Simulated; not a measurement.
**Settings and field gradients in PHPbO₄**

Cell: a computed structure from the Materials Project (it need not be an observed phase), taken as it stands.

Space group Pc (No. 7); a = 4.7895, b = 6.6349, c = 5.8530 Å, β = 96.73°.

```
site  Wyckoff  site symmetry       x       y       z
   H       2a              1  0.5033  0.4883  0.0016
   P       2a              1  0.4945  0.7894  0.7501
  Pb       2a              1  0.9989  0.2016  0.7462
  O7       2a              1  0.3713  0.6501  0.9277
  O8       2a              1  0.6188  0.6538  0.5631
 O11       2a              1  0.2583  0.9217  0.6250
 O12       2a              1  0.7387  0.9166  0.8715
```

One atom of each set is listed.

Reference run. Computed with an electronic-structure code: DFT, PBE, plane waves and PAW, scalar-relativistic, 420 eV cutoff, Γ-centred 5×3×4 k-points, Fermi–Dirac smearing 0.02 eV.

It gives V_zz (10²¹ V/m²) Pb -16.19 (η 0.59), O8 9.98 (η 0.65), P 1.67 (η 0.19), among others. Each of these runs changes the input as listed (caps on SCF iterations aside):

A. scf.occupations.width: 0.02 → 0.01
B. basis.ecutwfc: not typed → 300 eV

Problem. Which of these changes matter for the gradients?

Solution. 

```
run    Pb V_zz (η)  O8 V_zz (η)   P V_zz (η)  largest change of a gradient tensor, all atoms                                         note
  A  -16.19 (0.59)  9.98 (0.65)  1.67 (0.19)                                            0.00                                    converged
  B  -16.01 (0.62)  9.50 (0.66)  1.69 (0.19)                                            0.48  converged; cutoff below the recommended one
```

Run B moves them most, on O8 (V_zz from 9.98 to 9.50); against its own size the tensor moves most on H among sites above 0.3 (by 0.14, V_zz from 0.74 to 0.88).

On the reference run: The largest force is 0.3 eV/Å, so the atoms aren't at the calculated equilibrium and relaxing them would move these values. Spin–orbit coupling is left out, which by the program's warning shifts gradients at and beside heavy atoms such as Pb by some per cent, and by up to a factor of two.

Time and hardware: 3 timed runs behind this (inputs of 14 atoms) needed 31 to 46 s of wall time each, on one thread of Intel Xeon Platinum 8375C (Ice Lake). Launch command: `dft run input.yaml --threads 1 --pin off --max-ram 2560MiB --backend cpu --events-out ev --progress --plain --runs-dir out`. The hosts were shared, and the program was a development build.
